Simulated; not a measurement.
# SrGd2Al2O7: a single-point run

The task is a single-point run on SrGd2Al2O7. The structure is shown as the input types it.

Computed with an electronic-structure code (DFT PBE, scalar-relativistic, plane waves, PAW; settings changed, unless a step's input says otherwise).

2 further runs of the same task are left out: 2 set aside as unsound or not needed. Runs told in other sessions of the task aren't counted.

### 1 Starting point

It takes space group I4/mmm (No. 139, tetragonal). The conventional cell has a = 3.743 Å, b = 3.743 Å, c = 19.837 Å, α = 90.00°, β = 90.00°, γ = 90.00°. Al (site symmetry 4mm) is surrounded by 6 O at 1.88 to 2.16 Å. Gd (site symmetry 4mm) has 5 O at 2.27 to 2.42 Å in its first shell of neighbours. O (site symmetry 2mm) has 2 Al at 1.88 Å and 2 Gd at 2.42 Å and 2 Sr at 2.79 Å in its first shell of neighbours. Around O (site symmetry 4mm) lie 1 Al at 2.16 Å and 1 Gd at 2.27 Å. Around O (site symmetry 4/mmm) lie 2 Al at 1.89 Å and 4 Sr at 2.65 Å. Around Sr (site symmetry 4/mmm) lie 12 O at 2.65 to 2.79 Å.

Coordinates:

```cif
data_structure
_symmetry_space_group_name_H-M 'P 1'
_symmetry_Int_Tables_number 1
_cell_length_a 10.2654
_cell_length_b 10.2654
_cell_length_c 10.2654
_cell_angle_alpha 158.994
_cell_angle_beta 158.994
_cell_angle_gamma 29.879
_cell_volume 138.92
loop_
_atom_site_label
_atom_site_type_symbol
_atom_site_fract_x
_atom_site_fract_y
_atom_site_fract_z
_atom_site_occupancy
Al1 Al 0.09521 0.09521 0.00000 1
Al2 Al 0.90479 0.90479 0.00000 1
Gd1 Gd 0.68179 0.68179 0.00000 1
Gd2 Gd 0.31821 0.31821 0.00000 1
O1 O 0.39547 0.89547 0.50000 1
O2 O 0.89547 0.39547 0.50000 1
O3 O 0.60453 0.10453 0.50000 1
O4 O 0.10453 0.60453 0.50000 1
O5 O 0.79597 0.79597 0.00000 1
O6 O 0.20403 0.20403 0.00000 1
O7 O 0.00000 0.00000 0.00000 1
Sr1 Sr 0.50000 0.50000 0.00000 1
```

### 2 The run

The input, input.yaml:

```yaml
crystal:
  lattice:
    - [-1.8712630062, 1.8712630062, 9.9183763105]
    - [1.8712630062, -1.8712630062, 9.9183763105]
    - [1.8712630062, 1.8712630062, -9.9183763105]
  atoms:
    - { symbol: Al, position: [0.0952125906, 0.0952125906, 0.0] }
    - { symbol: Al, position: [0.9047874094, 0.9047874094, 0.0] }
    - { symbol: Gd, position: [0.6817852546, 0.6817852546, 0.0], spin: 7.47 }
    - { symbol: Gd, position: [0.3182147454, 0.3182147454, 0.0], spin: 7.47 }
    - { symbol: O, position: [0.3954651773, 0.8954651773, 0.5] }
    - { symbol: O, position: [0.8954651773, 0.3954651773, 0.5] }
    - { symbol: O, position: [0.6045348227, 0.1045348227, 0.5] }
    - { symbol: O, position: [0.1045348227, 0.6045348227, 0.5] }
    - { symbol: O, position: [0.7959719906, 0.7959719906, 0.0] }
    - { symbol: O, position: [0.2040280094, 0.2040280094, 0.0] }
    - { symbol: O, position: [0.0, 0.0, 0.0] }
    - { symbol: Sr, position: [0.5, 0.5, 0.0] }
basis:
  ecutwfc: 420
kpoints:
  mp_grid: { grid: [8, 8, 8] }
hamiltonian:
  xc: pbe
scf:
  occupations: { method: gaussian, width: 0.02 }
  lower_state_search: "off"
  max_iter: 5
output:
  forces: true
  eigenvalues: true
  stress: true
magnetization:
  spin_polarized: true
```

Launch:

```bash
$ dft run input.yaml --threads 8 --pin off --max-ram 14336MiB --backend cpu --events-out ev --progress --plain --runs-dir out
```

Output:

```text
Warning: RAYON_NUM_THREADS=8 ignored (pool sized by the plan → 8); use --threads N
basis.fft_grid_basis auto: the FFT boxes are laid along the combinations [[1, 0, 1], [0, 1, 1], [0, 0, 1]] of the cell's own vectors, 3.743, 3.743 and 10.265 Å long. The dense box has 27×27×72 points. Along the cell's own vectors, as sized, it would have 72×72×72, 7.11 times as many. Of the 16 symmetry operations that the crystal satisfies within crystal.symmetry.tolerance (time reversal apart; of a slab, those that keep its plane) the dense box along the cell's own vectors carries 16, and the one as laid loses 12 of those. basis.fft_grid_basis: typed keeps the cell's own vectors: state it where this run's energies or levels are differenced outside the engine with another run's, or held beside a run that keeps those vectors.
Engine: dft, aarch64-unknown-linux-gnu
Pseudopotentials: kind: paw
Pseudopotential: Al, paw, valence charge 3, recommended cutoff 420 eV (normal), Al.paw
Pseudopotential: Gd, paw, valence charge 18, recommended cutoff 420 eV (normal), Gd.paw
Pseudopotential: O, paw, valence charge 6, recommended cutoff 420 eV (normal), O.paw
Pseudopotential: Sr, paw, valence charge 10, recommended cutoff 420 eV (normal), Sr.paw
Functional definition: PBE
  parameter kappa = 0.804
  parameter beta = 0.06672455060314922
  exchange = pbe_x(kappa = kappa, mu = beta*pi^2/3)
  correlation = pbe_c(beta = beta)
Crystal: 12 atoms, lattice volume = 138.922 Å³
Basis set: ecut = 420 eV, 2693 PW (Γ), FFT grids on a1+a3, a2+a3, a3, exchange–correlation on 54×54×144 points (8 copies of the dense FFT grid, shifted against one another)
Bands: 67, of which v1, the nominal top of the filled ones, is band 47 counted from 1 (46 counted from 0)
Symmetry: 16 space group operations
Space group: I4/mmm (ITA 139), of the structure as read, at distance tolerance 5.2e-5 Å
Magnetic group: BNS 139.531 (UNI 1191), of the structure as read, at distance tolerance 5.2e-5 Å
k-points: 59 of 512
Non-local potential: Al, projectors of the file, l = 0: 2, l = 1: 2, l = 2: 1
Non-local potential: Gd, projectors of the file, l = 0: 3, l = 1: 2, l = 2: 2, l = 3: 3
Non-local potential: O, projectors of the file, l = 0: 2, l = 1: 2, l = 2: 1
Non-local potential: Sr, projectors of the file, l = 0: 3, l = 1: 2, l = 2: 2
PAW form: soft (Blöchl's): semilocal exchange-correlation on the pseudo side does not see the compensation charge
PAW one-centre angular grid: Al, 110 points (default); XC on 64 Gauss nodes
PAW one-centre angular grid: Gd, 590 points (default); XC on 64 Gauss nodes
PAW one-centre angular grid: O, 110 points (default); XC on 64 Gauss nodes
PAW one-centre angular grid: Sr, 110 points (default); XC on 64 Gauss nodes
Initial density: superposition of atomic densities (chi_scale 0.1, normalization cell, long waves 6 % of neutral atoms (reshape's long-wave potential 1.06 eV rms, cloud 2.62 Å wide))
Starting moments: Σ|m| = 14.94 μB on 2 of 12 sites
Initial wavefunctions: pseudopotential atomic-orbital guess
Functional: x = pbe(κ = 0.804, μ = 0.2195149727645171), c = pbe(β = 0.06672455060314922)
SCF iter   1: F=—  HF=-27294.749033 eV  |F-HF|=—  |Δ(HF+E_count)|=         —  Δρ=5.82e-1 (↑2.23e-1 ↓5.82e-1)  dr2=1.48e3  dr2_m=5.58e1  M=1.845 μB ∫|m|=1.944 μB  β_m=0.03  ethr=3.10e-3  ⟨swp⟩=6.7  Hψ=32169  notcnv=0  defer=99
Mixer restart at iter 1: flushing history
preconditioner: auto → Kerker (q_TF=auto, 2.556 Å⁻¹)  [metal: Δε(μ)=0.006 eV  Ē_g=12.678 eV  σ=0.020 eV  W_gap=0.17  n_scr=44 (ndim 8)  ℏωp=29.6 eV  f_vac=0.000  D(μ)=8.92/eV (n_scr^D=82)]
spin=Collinear: Kerker preconditioning applied to the charge; magnetization (m = ρ↑ − ρ↓) channel mixes plain (no charge-response kernel on spin).
SCF iter   2: F=—  HF=-27274.001659 eV  |F-HF|=—  |Δ(HF+E_count)|=    2.07e1  Δρ=1.74e-1 (↑1.74e-1 ↓1.21e-1)  dr2=2.01e2  dr2_m=8.89e0  M=10.619 μB ∫|m|=10.801 μB  β_m=0.09  ethr=3.10e-3  ⟨swp⟩=2.9  Hψ=16012  notcnv=0  defer=1232
Mixer restart at iter 2: flushing history
SCF iter   3: F=—  HF=-27273.527165 eV  |F-HF|=—  |Δ(HF+E_count)|=   4.74e-1  Δρ=1.85e-1 (↑1.47e-1 ↓1.85e-1)  dr2=7.30e0  dr2_m=3.41e1  M=14.000 μB ∫|m|=14.432 μB  β_m=0.24  ethr=3.10e-3  ⟨swp⟩=9.4  Hψ=72691  notcnv=0
Mixer restart at iter 3: flushing history
SCF iter   4: F=—  HF=-27272.852981 eV  |F-HF|=—  |Δ(HF+E_count)|=   6.74e-1  Δρ=1.45e-1 (↑1.15e-1 ↓1.45e-1)  dr2=6.80e0  dr2_m=2.07e1  M=14.000 μB ∫|m|=14.263 μB  β_m=0.41  ethr=3.10e-3  ⟨swp⟩=7.1  Hψ=54689  notcnv=0
Mixer restart at iter 4: flushing history
SCF iter   5: F=—  HF=-27271.510623 eV  |F-HF|=—  |Δ(HF+E_count)|=    1.34e0  Δρ=9.11e-2 (↑7.16e-2 ↓9.11e-2)  dr2=6.27e0  dr2_m=7.75e0  M=14.000 μB ∫|m|=14.068 μB  β_m=0.80  ethr=3.10e-3  ⟨swp⟩=7.2  Hψ=56690  notcnv=0
Mixer restart at iter 5: flushing history
Error: did not converge after 5 iterations: onsite_residual = 3.98e1 (threshold 1.00e-7), under the density mixer `msr1`, which `scf.mixing.algorithm: auto` chose by the deck's other keys (type `scf.mixing.algorithm: msr1` to keep it); raise `scf.max_iter`, which need not help a stalled SCF, or adjust the mixing (`scf.mixing`) or, under a smearing, its width (`scf.occupations.width`, in either direction: another width is another result); this SCF holds its density and magnetisation to the symmetry operations that it keeps, and cannot end on a state that breaks one of them: if the state sought breaks one, re-run with `crystal.symmetry.detect: false`, without `crystal.symmetry.time_reversal: true`, on a non-collinear deck whose state breaks time reversal, with `crystal.symmetry.time_reversal: false` beside it (there exact exchange or a DFT+U term alone can polarise the run; a magnetic state wants starting moments), where the deck allows it (that run may end on another state, and need not converge either); this run sums exchange and correlation on more points than the dense box has (`basis.xc_grid`), where a deck that converges on the dense box may not converge: try another level (where the key is left out runs that use forces, runs that use the stress, dielectric runs by a finite field, finite-displacement phonons, runs of phonons.displacement_patterns under a GGA or a meta-GGA, phonons by method: dfpt, dielectric runs by the response, runs on support functions, runs on PAW files under a meta-GGA or a hybrid on one, runs at kind: all_electron or under a hybrid on a GGA, runs under a text's formulas of a gradient, and runs on PAW files that evaluate rPW86 or Becke's exchange or LYP's correlation can take a finer level, which can go by the root key accuracy; a number is taken as typed), or, where it is served, `1`, the dense box, on which forces and the stress change with where the atoms sit on the grid; a lower level also moves a field's Born charges, by the response (dielectric, § Limitations, in the input reference) or by a finite field; under a meta-GGA, try another mixer (`scf.mixing.algorithm: anderson` or `broyden`); mind that the stability of the state on which such a run converges can go unchecked at the default of `scf.lower_state_search`; see `basis.xc_grid`, Limitations — the other mixer that `auto` picks from is left to try (`scf.mixing.algorithm: broyden`); it can need more iterations, either can converge an SCF that the other leaves open, and the two can end on different states; the input reference at `scf.mixing.algorithm` says more, and from which start to try it
```

Run time: 17 s. Hardware: 8 threads of Arm Neoverse V1, shared host; peak memory 1.2 GiB.

How the SCF residual went. The quantity is the density residual dr2, in eV.

```
cycle  residual
    1     1.5e3
    2       201
    3       7.3
    4       6.8
    5      6.27
```

### 3 What went wrong

No self-consistency after 5 cycles. The density residual dr2 fell from 1.5e3 to 6.27 eV (threshold 1.0e-7) and was still falling. The test that failed last is that of the onsite residual, at 39.8. Its numbers are not properties of the system.

Look at the input: scf.max_iter is 5. The limit on iterations ended the loop before it was done.

What to do: allow more cycles.

### 4 Outcome

| quantity | value |
| --- | --- |
| ending | not converged, 5 SCF cycles |
| cause | too low a cap on iterations |

In words: No usable result came of this run.
